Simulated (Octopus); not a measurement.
# Na2Te (Fm-3m) in Octopus: reference runs

Aim: a first look at Na2Te with PBEsol, on the cell as given.

Everything below comes from runs of Octopus 16.4. Logs are shortened: lines on timing, memory, paths and dates and some standing lists are left out, and cuts for length are marked.

## 1. The structure

The structure is cubic, space group Fm-3m (No. 225). The conventional cell has a = 7.314 Å, b = 7.314 Å, c = 7.314 Å, α = 90.00°, β = 90.00°, γ = 90.00°. Te (site symmetry m-3m) has 8 Na at 3.17 Å as nearest neighbours. Na (site symmetry -43m) has 4 Te at 3.17 Å as nearest neighbours.

## 2. Single point, PBEsol

Contents of inp:

```
CalculationMode = gs
UnitsOutput = eV_Angstrom
PeriodicDimensions = 3
ExperimentalFeatures = yes
PseudopotentialSet = pseudodojo_pbesol
%LatticeParameters
 1*angstrom | 1*angstrom | 1*angstrom
%
%LatticeVectors
 0 | 3.657 | 3.657
 3.657 | 0 | 3.657
 3.657 | 3.657 | 0
%
%ReducedCoordinates
 "Te" | 0 | 0 | 0
 "Na" | 0.75 | 0.75 | 0.75
 "Na" | 0.25 | 0.25 | 0.25
%
%Spacing
 0.12929447*angstrom | 0.12929447*angstrom | 0.12929447*angstrom
%
DerivativesOrder = 8
%KPointsGrid
 6 | 6 | 6
%
KPointsUseSymmetries = yes
XCFunctional = gga_x_pbe_sol + gga_c_pbe_sol
SmearingFunction = fermi_dirac
Smearing = 0.05*eV
ExtraStates = 7
Eigensolver = chebyshev_filter
ConvRelDens = 3e-7
MaximumIter = 120
%Output
 density | cube
 elf | cube
 potential | cube
%
```

Potentials or basis: pseudodojo_pbesol (PseudoDojo 0.4, PBEsol).

Started as:

```console
> OMP_NUM_THREADS=1 octopus > out.log
```

out.log:

```text
Running octopus

[... 13 lines left out ...]

Input: [AllElectronType = no]
Input: [PseudopotentialSet = pseudodojo_pbesol]
Reading Coordinates from ReducedCoordinates block

****************************** Species *******************************
  Species 'Te'
    type             : pseudopotential
    file             : 'Te.upf'
    file format      : UPF2
    valence charge   : 16.0
    atomic number    :  52
    form on file     : kleinman-bylander
    lmax             : 2
    llocal           : -1
    projectors per l : 2
    total projectors : 6
    application form : kleinman-bylander
    orbitals         :  9
    bound orbitals   :  9

  Species 'Na'
    type             : pseudopotential
    file             : 'Na.upf'
    file format      : UPF2
    valence charge   : 9.0
    atomic number    :  11
    form on file     : kleinman-bylander
    lmax             : 1
    llocal           : -1
    projectors per l : 2
    total projectors : 4
    application form : kleinman-bylander
    orbitals         :  5
    bound orbitals   :  5

**********************************************************************

***************************** Symmetries *****************************
Space group No.  225
International: Fm-3m
Schoenflies: Oh^5
Info: The system has    48 symmorphic symmetries that can be used.
  Index                Rotation matrix                      Fractional translations
    1 :     1   0   0     0   1   0     0   0   1      0.000000    0.000000    0.000000
    2 :    -1   0   0     0  -1   0     0   0  -1      0.000000    0.000000    0.000000
    3 :     1   0  -1     1   0   0     1  -1   0      0.000000    0.000000    0.000000
    4 :    -1   0   1    -1   0   0    -1   1   0      0.000000    0.000000    0.000000
    5 :     0   1  -1     1   0  -1     0   0  -1      0.000000    0.000000    0.000000
    6 :     0  -1   1    -1   0   1     0   0   1      0.000000    0.000000    0.000000
[... 40 lines left out ...]
   47 :     0   1  -1    -1   1   0     0   1   0      0.000000    0.000000    0.000000
   48 :     0  -1   1     1  -1   0     0  -1   0      0.000000    0.000000    0.000000
Info: The system also has     0 nonsymmorphic symmetries (not used for electrons).
**********************************************************************

Input: [CurvMethod = curv_affine]
Input: [DerivativesStencil = stencil_stargeneral]

****************************** Lattice *******************************
  Lattice Vectors [A]
    0.000000    3.657000    3.657000
    3.657000    0.000000    3.657000
    3.657000    3.657000    0.000000
  Cell volume =            97.8149 [A^3]
  Reciprocal-Lattice Vectors [A^-1]
   -0.859063    0.859063    0.859063
    0.859063   -0.859063    0.859063
    0.859063    0.859063   -0.859063
  Cell angles [degree]
    alpha =   60.000
    beta  =   60.000
    gamma =   60.000
**********************************************************************

Checking if the generated full k-point grid is symmetric

    16 k-points generated from parameters :
 ---------------------------------------------------
    n =    6    6    6

    s1  =  0.00  0.00  0.00

   index |      weight  |             coordinates              |
       1 |     0.004630 |    0.000000    0.000000    0.000000  |
       2 |     0.037037 |    0.166667    0.000000    0.000000  |
       3 |     0.027778 |    0.166667    0.166667    0.000000  |
       4 |     0.055556 |   -0.166667    0.166667    0.000000  |
       5 |     0.111111 |   -0.166667    0.166667    0.166667  |
[... 58 lines left out ...]
      Total grid size           = 64000 (      0.5 MiB )
Input: [FilterPotentials = filter_TS]
Info: Pseudopotential for Te
  Radii for localized parts:
    local part     =  1.3 A
    non-local part =  1.5 A
    orbitals       =  5.1 A

Info: Pseudopotential for Na
  Radii for localized parts:
    local part     =  1.2 A
    non-local part =  1.1 A
    orbitals       =  7.4 A

Input: [RelativisticCorrection = non_relativistic]
[... 11 lines left out ...]
      Block       2 contains       4 states:       5 -       8
      Block       3 contains       4 states:       9 -      12
      Block       4 contains       4 states:      13 -      16
      Block       5 contains       4 states:      17 -      20
      Block       6 contains       4 states:      21 -      24
Info: Ground-state allocation done.
Info: Could not find 'restart/gs' directory for restart.
[... 18 lines left out ...]
** Warning:
**   Cannot do LCAO for all states because there are not enough atomic orbitals.
**   Required: 24. Available: 19. 5 orbitals will be randomized.

Info: Unnormalized total charge =     34.495388
Info: Renormalized total charge =     34.000000
Info: Setting up Hamiltonian.
Info: Performing initial LCAO calculation with     19 orbitals.
Info: Getting Hamiltonian matrix elements.

Eigenvalues [eV]
 #st  Spin   Eigenvalue      Occupation
#k =       1, k = (  0.000000,  0.000000,  0.000000)
   1   --   -52.887220       2.000000
   2   --   -52.886114       2.000000
   3   --   -38.745880       2.000000
   4   --   -38.745880       2.000000
   5   --   -38.745767       2.000000
   6   --   -38.734709       2.000000
[... 11 lines left out ...]
  18   --     0.774392       2.000000
  19   --     8.218672       0.000000
#k =       2, k = (  0.166667,  0.000000,  0.000000)
   1   --   -52.839018       2.000000
   2   --   -52.838676       2.000000
   3   --   -38.373935       2.000000
   4   --   -38.373590       2.000000
   5   --   -37.859560       2.000000
   6   --   -37.859315       2.000000
[... 11 lines left out ...]
  18   --     1.513672       2.000000
  19   --     8.469496       0.000000
[... 14 further k-points ...]
Fermi energy =     2.583834 eV
Generating random wavefunctions for states       20 and above
Orthogonalizing wavefunctions.
Info: Ground-state restart information will be written to 'restart/gs'.
Info: SCF using complex wavefunctions.
Info: Starting SCF iteration.

** Warning:
**   Symmetrization discrepancy ratio (scalar) =  2.30894E-03

*********************** SCF CYCLE ITER #    1 ************************
 etot  = -5.45561242E+03 abs_ev   =  9.92E+01 rel_ev   =  1.06E-01
 ediff =        2.00E+02 abs_dens =  3.30E+00 rel_dens =  9.70E-02
Matrix vector products: 400
Converged eigenvectors: 0

#  State  KPoint  Eigenvalue [eV]  Occupation    Error
      1       1      -52.893507    2.000000   ( 2.6E-06)
      1       2      -52.893342    2.000000   ( 5.5E-05)
      1       3      -52.893301    2.000000   ( 5.4E-05)
      1       4      -52.893096    2.000000   ( 8.7E-05)
      1       5      -52.892985    2.000000   ( 1.3E-04)
      1       6      -52.892892    2.000000   ( 1.1E-04)
      1      10      -52.892888    2.000000   ( 1.6E-04)
      1       9      -52.892685    2.000000   ( 1.7E-04)
[... 23 lines left out ...]
     24      10       10.530226    0.000000   ( 1.4E-01)
     24      13       10.616824    0.000000   ( 1.2E-01)
     24      11       10.641803    0.000000   ( 1.2E-01)
     24      14       10.644469    0.000000   ( 1.4E-01)
     24       9       10.961077    0.000000   ( 1.6E-01)
     24       6       11.049291    0.000000   ( 1.6E-01)
     24      16       11.453327    0.000000   ( 1.2E-01)
     24      15       11.512344    0.000000   ( 1.6E-01)

Density of states:

------------------------------%---------------------------------------
------------------------------%---------------------------------------
---------------%--------------%---------------------------------------
---------------%--------------%---------------------------------------
---------------%--------------%---------------------------------------
---------------%--------------%---------------------------------------
---------------%--------------%---------------------------------------
%--------------%--------------%-----------------------%---------------
%--------------%--------------%-------------%--------%%-------%---%---
%--------------%--------------%-------------%--------%%----%%%%%%%%%%-
                                                        ^

Fermi energy =    -0.906765 eV

**********************************************************************

** Warning:
**   Symmetrization discrepancy ratio (scalar) =  2.32147E-03

*********************** SCF CYCLE ITER #    2 ************************
 etot  = -5.38520613E+03 abs_ev   =  3.62E+01 rel_ev   =  4.03E-02
 ediff =        2.59E+00 abs_dens =  6.72E-01 rel_dens =  1.98E-02
Matrix vector products: 400
Converged eigenvectors: 0
[... 151 lines left out ...]
*********************** SCF CYCLE ITER #   15 ************************
 etot  = -5.33463599E+03 abs_ev   =  1.09E-04 rel_ev   =  1.26E-07
 ediff =        1.11E-05 abs_dens =  5.01E-06 rel_dens =  1.47E-07
Matrix vector products: 400
Converged eigenvectors: 0

#  State  KPoint  Eigenvalue [eV]  Occupation    Error
      1       1      -51.513404    2.000000   ( 4.4E-08)
      1       2      -51.513225    2.000000   ( 4.2E-08)
      1       3      -51.513181    2.000000   ( 6.3E-08)
      1       4      -51.512959    2.000000   ( 4.3E-08)
      1       5      -51.512839    2.000000   ( 4.1E-08)
      1       6      -51.512738    2.000000   ( 4.2E-08)
      1      10      -51.512734    2.000000   ( 4.0E-08)
      1       9      -51.512515    2.000000   ( 4.1E-08)
[... 23 lines left out ...]
     24       3        9.046950    0.000000   ( 3.6E-02)
     24      14        9.245284    0.000000   ( 1.5E-02)
     24      15        9.257832    0.000000   ( 1.2E-02)
     24      13        9.276034    0.000000   ( 1.6E-02)
     24       9        9.277345    0.000000   ( 1.3E-02)
     24      16        9.293554    0.000000   ( 1.2E-02)
     24      10        9.995879    0.000000   ( 5.8E-02)
     24      11       10.335015    0.000000   ( 4.9E-02)

Density of states:

-------------------------------%--------------------------------------
-------------------------------%--------------------------------------
------------------%------------%--------------------------------------
------------------%------------%--------------------------------------
------------------%------------%--------------------------------------
------------------%------------%--------------------------------------
------------------%------------%--------------------------------------
%-----------------%------------%------------------------%-------------
%-----------------%------------%---------------%-------%%-----%%-%----
%-----------------%------------%---------------%-------%%----%%%%%%%%-
                                                          ^

Fermi energy =     0.303683 eV

**********************************************************************

Info: SCF converged in   15 iterations

** Warning:
**   Some of the states are not fully converged!

Info: Number of matrix-vector products:       6000
Info: Writing output to static/

Info: Finished writing information to 'restart/gs'.

Octopus emitted 19 warnings.
```

Wall time 5.3 min (1 thread of Intel Xeon 6975P-C (Granite Rapids), shared host); peak memory 1.2 GiB.

What came out:

```
Free energy            : -5334.6363 eV
Band gap on the k mesh : 1.94 eV, direct
```

Caveat: spin-orbit coupling is left out, which moves the levels of the heavy elements.
